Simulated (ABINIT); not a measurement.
# Si (Fd-3m) in ABINIT: a series of runs

One crystal, Si, is run at these levels: PBE, PBEsol, LDA; tasks: relaxation of cell and atoms, single point.

Everything below comes from runs of ABINIT 10.8.3 (patched build). Logs are shortened: lines on timing, memory, paths and dates and some standing lists are left out, and cuts for length are marked. The log counts tension as positive stress, the text compression.

## (1) The crystal as given

It takes space group Fd-3m (No. 227, cubic). The conventional cell has a = 5.444 Å, b = 5.444 Å, c = 5.444 Å, α = 90.00°, β = 90.00°, γ = 90.00°. Si (site symmetry -43m) is surrounded by 4 Si at 2.36 Å.

## (2) Relaxation of cell and atoms, PBE

Contents of run.abi:

```
# Pseudopotentials
pp_dirpath "./"
pseudos "Si.upf"

# Structure
acell 7.2740828278 7.2740828278 7.2740828278
rprim
     0.0000000000     0.7071067812     0.7071067812
     0.7071067812     0.0000000000     0.7071067812
     0.7071067812     0.7071067812     0.0000000000
ntypat 1
znucl 14
natom 2
typat 1 1
chkprim 0
chksymtnons 0
tolsym 1.0e-6
xred
            1/2            1/2            1/2
            3/4            3/4            3/4

# Plane-wave basis
ecut 18.0
ecutsm 0.5

# k points
kptopt 1
ngkpt 6 6 6
nshiftk 1
shiftk 0.0 0.0 0.0

# Exchange and correlation
ixc 11

# Bands and occupations
nband 8
occopt 3
tsmear 0.05 eV

# SCF cycle
nstep 80
tolvrs 1.0e-12

# Output
iomode 3
prteig 0
prtebands 0
prtwf 0
prtden 0

# Relaxation
ionmov 2
optcell 2
ntime 50
tolmxf 2.0e-5
dilatmx 1.08
```

Potentials or basis: PseudoDojo NC SR PBE v0.4 stringent.

Run with:

```sh
$ abinit run.abi > log 2>&1
```

run.abo:

```text
.Version 10.8.3 of ABINIT
 Symmetries : space group Fd -3 m (#227); Bravais cF (face-center cubic)
================================================================================
 Values of the parameters that define the memory need of the present run
     intxc =       0    ionmov =       2      iscf =       7    lmnmax =       6
     lnmax =       6     mgfft =      30  mpssoang =       3    mqgrid =    3001
     natom =       2  nloc_mem =       1    nspden =       1   nspinor =       1
    nsppol =       1      nsym =      48    n1xccc =    2501    ntypat =       1
    occopt =       3   xclevel =       2
       mpw =        1272          nfft =       27000          nkpt =          16
================================================================================
================================================================================

--------------------------------------------------------------------------------
------------- Echo of variables that govern the present computation ------------
--------------------------------------------------------------------------------
 -outvars: echo values of preprocessed input variables --------
            acell      7.2740828278E+00  7.2740828278E+00  7.2740828278E+00 Bohr
              amu      2.80855000E+01
          chkprim           0
      chksymtnons           0
          dilatmx      1.08000000E+00
             ecut      1.80000000E+01 Hartree
           ecutsm      5.00000000E-01 Hartree
           ionmov           2
              ixc          11
         kptrlatt        6    0    0      0    6    0      0    0    6
          kptrlen      4.36444970E+01
            natom           2
            nband           8
            ngfft          30      30      30
             nkpt          16
            nstep          80
             nsym          48
            ntime          50
           ntypat           1
           occopt           3
          optcell           2
           prtden           0
        prtebands           0
           prteig           0
            prtwf           0
            rprim      0.0000000000E+00  7.0710678120E-01  7.0710678120E-01
                       7.0710678120E-01  0.0000000000E+00  7.0710678120E-01
                       7.0710678120E-01  7.0710678120E-01  0.0000000000E+00
          spgroup         227
           tolmxf      2.00000000E-05
           tolsym      1.00000000E-06
           tolvrs      1.00000000E-12
           tsmear      1.83746611E-03 Hartree
            typat      1  1
           xangst      2.7218511847E+00  2.7218511847E+00  2.7218511847E+00
                       4.0827767770E+00  4.0827767770E+00  4.0827767770E+00
            xcart      5.1435532945E+00  5.1435532945E+00  5.1435532945E+00
                       7.7153299418E+00  7.7153299418E+00  7.7153299418E+00
             xred      5.0000000000E-01  5.0000000000E-01  5.0000000000E-01
                       7.5000000000E-01  7.5000000000E-01  7.5000000000E-01
            znucl       14.00000

================================================================================

 chkinp: Checking input parameters for consistency.

================================================================================
== DATASET  1 ==================================================================

--- !DatasetInfo
iteration_state: {dtset: 1, }
dimensions: {natom: 2, nkpt: 16, mband: 8, nsppol: 1, nspinor: 1, nspden: 1, mpw: 1272, }
cutoff_energies: {ecut:  18.0, pawecutdg:  -1.0, }
electrons: {nelect:   8.00000000E+00, charge:   0.00000000E+00, occopt:   3.00000000E+00, tsmear:   1.83746611E-03, }
meta: {optdriver: 0, ionmov: 2, optcell: 2, iscf: 7, paral_kgb: 0, }
...

 Exchange-correlation functional for the present dataset will be:
  GGA: Perdew-Burke-Ernzerhof functional - ixc=11
  J.P.Perdew, K.Burke, M.Ernzerhof, PRL 77, 3865 (1996)

 Real(R)+Recip(G) space primitive vectors, cartesian coordinates (Bohr,Bohr^-1):
 R(1)=  0.0000000  5.1435533  5.1435533  G(1)= -0.0972091  0.0972091  0.0972091
 R(2)=  5.1435533  0.0000000  5.1435533  G(2)=  0.0972091 -0.0972091  0.0972091
 R(3)=  5.1435533  5.1435533  0.0000000  G(3)=  0.0972091  0.0972091 -0.0972091
 Unit cell volume ucvol=  2.7215714E+02 bohr^3
 Angles (23,13,12)=  6.00000000E+01  6.00000000E+01  6.00000000E+01 degrees

 getcut: wavevector=  0.0000  0.0000  0.0000  ngfft=  30  30  30
         ecut(hartree)=     20.995   => boxcut(ratio)=   2.00170

--- Pseudopotential description ------------------------------------------------
- pspini: atom type   1  psp file is ./Si.upf
  14.00000   4.00000  171031                  znucl, zion, pspdat
12 -101130 2 -1 1510                          pspcod,pspxc,lmax,lloc,mmax
     nproj     2     2     2

   1.49491450E+02                                ecore*ucvol(ha*bohr**3)
--------------------------------------------------------------------------------

================================================================================

=== [ionmov= 2] Broyden-Fletcher-Goldfarb-Shanno method (forces)
================================================================================

--- Iteration: ( 1/50) Internal Cycle: (1/1)
--------------------------------------------------------------------------------

---SELF-CONSISTENT-FIELD CONVERGENCE--------------------------------------------

--- !BeginCycle
iteration_state: {dtset: 1, itime: 1, icycle: 1, }
solver: {iscf: 7, nstep: 80, nline: 4, wfoptalg: 0, }
tolerances: {tolvrs: 1.00E-12, }
...

     iter   Etot(hartree)      deltaE(h)  residm     vres2
 ETOT  1  -8.4552704645669    -8.455E+00 1.951E-02 6.240E+00
 ETOT  2  -8.4615747575217    -6.304E-03 6.864E-04 2.136E-01
 ETOT  3  -8.4616283038919    -5.355E-05 3.575E-04 1.972E-03
 ETOT  4  -8.4616285097455    -2.059E-07 6.189E-05 1.643E-04
 ETOT  5  -8.4616285317600    -2.201E-08 2.231E-05 2.048E-06
 ETOT  6  -8.4616285319260    -1.661E-10 3.287E-05 2.102E-08
 ETOT  7  -8.4616285319299    -3.835E-12 1.188E-05 1.824E-10
 ETOT  8  -8.4616285319299    -7.105E-14 1.690E-05 1.751E-12
 ETOT  9  -8.4616285319298     9.948E-14 5.988E-06 5.858E-15

 At SCF step    9       vres2   =  5.86E-15 < tolvrs=  1.00E-12 =>converged.

 Cartesian components of stress tensor (hartree/bohr^3)
  sigma(1 1)= -4.53163475E-05  sigma(3 2)=  0.00000000E+00
  sigma(2 2)= -4.53163475E-05  sigma(3 1)=  0.00000000E+00
  sigma(3 3)= -4.53163475E-05  sigma(2 1)=  0.00000000E+00

--- !ResultsGS
iteration_state: {dtset: 1, itime: 1, icycle: 1, }
comment   : Summary of ground state results
lattice_vectors:
- [  0.0000000,   5.1435533,   5.1435533, ]
- [  5.1435533,   0.0000000,   5.1435533, ]
- [  5.1435533,   5.1435533,   0.0000000, ]
lattice_lengths: [   7.27408,    7.27408,    7.27408, ]
lattice_angles: [ 60.000,  60.000,  60.000, ] # degrees, (23, 13, 12)
lattice_volume:   2.7215714E+02
convergence: {deltae:  9.948E-14, res2:  5.858E-15, residm:  5.988E-06, diffor: null, }
etotal    :  -8.46162853E+00
entropy   :   0.00000000E+00
fermie    :   1.69869945E-01
cartesian_stress_tensor: # hartree/bohr^3
- [ -4.53163475E-05,   0.00000000E+00,   0.00000000E+00, ]
- [  0.00000000E+00,  -4.53163475E-05,   0.00000000E+00, ]
- [  0.00000000E+00,   0.00000000E+00,  -4.53163475E-05, ]
pressure_GPa:   1.3333E+00
xred      :
- [  5.0000E-01,   5.0000E-01,   5.0000E-01, Si]
- [  7.5000E-01,   7.5000E-01,   7.5000E-01, Si]
cartesian_forces: # hartree/bohr
- [ -2.55614767E-31,   2.55614767E-31,   0.00000000E+00, ]
- [  2.55614767E-31,  -2.55614767E-31,   0.00000000E+00, ]
force_length_stats: {min:   3.61493870E-31, max:   3.61493870E-31, mean:   3.61493870E-31, }
[... 293 lines left out ...]
 Cartesian coordinates (xcart) [bohr]
  5.16858489355820E+00  5.16858489355820E+00  5.16858489355820E+00
  7.75287734033730E+00  7.75287734033730E+00  7.75287734033730E+00
 Reduced coordinates (xred)
  5.00000000000000E-01  5.00000000000000E-01  5.00000000000000E-01
  7.50000000000000E-01  7.50000000000000E-01  7.50000000000000E-01
 Cartesian forces (fcart) [Ha/bohr]; max,rms= 8.90319E-32 7.30642E-32 (free atoms)
 -8.90318860685540E-32 -8.90318860685540E-32 -1.27188408669363E-32
  8.90318860685541E-32  8.90318860685541E-32  1.27188408669363E-32
 Gradient of E wrt nuclear positions in reduced coordinates (gred)
  5.25907270147341E-31  5.25907270147341E-31  9.20337722757847E-31
 -5.25907270147341E-31 -5.25907270147341E-31 -9.20337722757847E-31
 Scale of Primitive Cell (acell) [bohr]
  7.30948285474671E+00  7.30948285474671E+00  7.30948285474671E+00
 Real space primitive translations (rprimd) [bohr]
  0.00000000000000E+00  5.16858489355820E+00  5.16858489355820E+00
  5.16858489355820E+00  0.00000000000000E+00  5.16858489355820E+00
  5.16858489355820E+00  5.16858489355820E+00  0.00000000000000E+00
 Unitary Cell Volume (ucvol) [Bohr^3]=  2.76149942681264E+02
 Angles (23,13,12)= [degrees]
  6.00000000000000E+01  6.00000000000000E+01  6.00000000000000E+01
 Lengths [Bohr]
  7.30948285474671E+00  7.30948285474671E+00  7.30948285474671E+00
 Stress tensor in cartesian coordinates (strten) [Ha/bohr^3]
 -8.60211950368811E-09  0.00000000000000E+00  0.00000000000000E+00
  0.00000000000000E+00 -8.60211950368811E-09  0.00000000000000E+00
  0.00000000000000E+00  0.00000000000000E+00 -8.60211950368811E-09
 Total energy (etotal) [Ha]= -8.46171783303122E+00

 Difference of energy with previous step (new-old):
           Absolute (Ha)=-1.78597E-08
           Relative     =-2.11064E-09

 At Broyd/MD step   4, gradients are converged :
  max grad (force/stress) = 8.6021E-07 < tolmxf= 2.0000E-05 ha/bohr (free atoms)

================================================================================

 ----iterations are completed or convergence reached----

 Mean square residual over all n,k,spin=   42.490E-13; max=  38.441E-11
 reduced coordinates (array xred) for    2 atoms
       0.500000000000      0.500000000000      0.500000000000
       0.750000000000      0.750000000000      0.750000000000
 rms dE/dt=  1.5220E-30; max dE/dt=  0.0000E+00; dE/dt below (all hartree)
    1       0.000000000000      0.000000000000     -0.000000000000
    2      -0.000000000000     -0.000000000000     -0.000000000000

 cartesian coordinates (angstrom) at end:
    1      2.73509733643299     2.73509733643299     2.73509733643299
    2      4.10264600464948     4.10264600464948     4.10264600464948

 cartesian forces (hartree/bohr) at end:
    1     -0.00000000000000    -0.00000000000000    -0.00000000000000
    2      0.00000000000000     0.00000000000000     0.00000000000000
 frms,max,avg= 7.3064178E-32 8.9031886E-32   0.000E+00  0.000E+00  0.000E+00 h/b

 cartesian forces (eV/Angstrom) at end:
    1     -0.00000000000000    -0.00000000000000    -0.00000000000000
    2      0.00000000000000     0.00000000000000     0.00000000000000
 frms,max,avg= 3.7571111E-30 4.5782037E-30   0.000E+00  0.000E+00  0.000E+00 e/A
 length scales=  7.309482854747  7.309482854747  7.309482854747 bohr
              =  3.868011747594  3.868011747594  3.868011747594 angstroms
 Fermi (or HOMO) energy (hartree) =   0.16577   Average Vxc (hartree)=  -0.33822
 Eigenvalues (hartree) for nkpt=  16  k points:
 kpt#   1, nband=  8, wtk=  0.00463, kpt=  0.0000  0.0000  0.0000 (reduced coord)
  -0.28101    0.15326    0.15326    0.15326    0.24675    0.24675    0.24675    0.26699
      occupation numbers for kpt#   1
   2.00000    1.99779    1.99779    1.99779    0.00000    0.00000    0.00000    0.00000
 prteigrs : prtvol=0 or 1, do not print more k-points.

--- !EnergyTerms
iteration_state     : {dtset: 1, itime: 4, icycle: 1, }
comment             : Components of total free energy in Hartree
kinetic             :  3.04535729394227E+00
hartree             :  5.59383687457005E-01
xc                  : -3.08079928411911E+00
Ewald energy        : -8.33775302923723E+00
psp_core            :  5.41341592597685E-01
local_psp           : -2.33673011068195E+00
non_local_psp       :  1.14748297627833E+00
internal            : -8.46171687376301E+00
'-kT*entropy'       : -9.59268217253791E-07
total_energy        : -8.46171783303122E+00
total_energy_eV     : -2.30255072259118E+02
band_energy         : -2.44823286259981E-01
...

 Cartesian components of stress tensor (hartree/bohr^3)
  sigma(1 1)= -8.60211950E-09  sigma(3 2)=  0.00000000E+00
  sigma(2 2)= -8.60211950E-09  sigma(3 1)=  0.00000000E+00
  sigma(3 3)= -8.60211950E-09  sigma(2 1)=  0.00000000E+00

-Cartesian components of stress tensor (GPa)         [Pressure=  2.5308E-04 GPa]
- sigma(1 1)= -2.53083093E-04  sigma(3 2)=  0.00000000E+00
- sigma(2 2)= -2.53083093E-04  sigma(3 1)=  0.00000000E+00
- sigma(3 3)= -2.53083093E-04  sigma(2 1)=  0.00000000E+00

== END DATASET(S) ==============================================================
================================================================================

 -outvars: echo values of variables after computation  --------
            acell      7.3094828547E+00  7.3094828547E+00  7.3094828547E+00 Bohr
           etotal     -8.4617178330E+00
            fcart     -8.9031886069E-32 -8.9031886069E-32 -1.2718840867E-32
                       8.9031886069E-32  8.9031886069E-32  1.2718840867E-32
            rprim      0.0000000000E+00  7.0710678119E-01  7.0710678119E-01
                       7.0710678119E-01  0.0000000000E+00  7.0710678119E-01
                       7.0710678119E-01  7.0710678119E-01  0.0000000000E+00
           strten     -8.6021195037E-09 -8.6021195037E-09 -8.6021195037E-09
                       0.0000000000E+00  0.0000000000E+00  0.0000000000E+00
           xangst      2.7350973364E+00  2.7350973364E+00  2.7350973364E+00
                       4.1026460046E+00  4.1026460046E+00  4.1026460046E+00
             xred      5.0000000000E-01  5.0000000000E-01  5.0000000000E-01
                       7.5000000000E-01  7.5000000000E-01  7.5000000000E-01
 Calculation completed.
```

Wall time 10 s (1 thread of Intel Xeon Platinum 8488C (Sapphire Rapids), shared host); peak memory 0.07 GiB.

What came out:

- Free energy: -230.2551 eV
- Relaxed volume: 20.46 Å³/atom
- Relaxed cell: a = 3.868 Å, b = 3.868 Å, c = 3.868 Å, α = 60.00°, β = 60.00°, γ = 60.00°
- Space group after relaxing (to 0.05 Å): Fd-3m (No. 227)
- Energy gained by relaxing: 1.2 meV/atom
- Ionic steps: 4
- Pressure after relaxing: 0.0 GPa
- Band gap on the k mesh: 0.75 eV, indirect (least direct gap 2.54 eV)

The path:
| step | energy change (eV) | largest force (eV/Å) | pressure (GPa) | volume (Å³) |
| --- | --- | --- | --- | --- |
| 1 | 0.0000 | 0.0000 | 1.33 | 40.33 |
| 2 | -0.0012 | 0.0000 | 0.95 | 40.49 |
| 3 | -0.0024 | 0.0000 | 0.02 | 40.91 |
| 4 | -0.0024 | 0.0000 | 0.00 | 40.92 |

Final structure:
```cif
data_structure
_symmetry_space_group_name_H-M 'P 1'
_symmetry_Int_Tables_number 1
_cell_length_a 3.8680
_cell_length_b 3.8680
_cell_length_c 3.8680
_cell_angle_alpha 60.000
_cell_angle_beta 60.000
_cell_angle_gamma 60.000
_cell_volume 40.92
loop_
_atom_site_label
_atom_site_type_symbol
_atom_site_fract_x
_atom_site_fract_y
_atom_site_fract_z
_atom_site_occupancy
Si1 Si 0.50000 0.50000 0.50000 1
Si2 Si 0.75000 0.75000 0.75000 1
```

(Continued in part 2 of 2.)
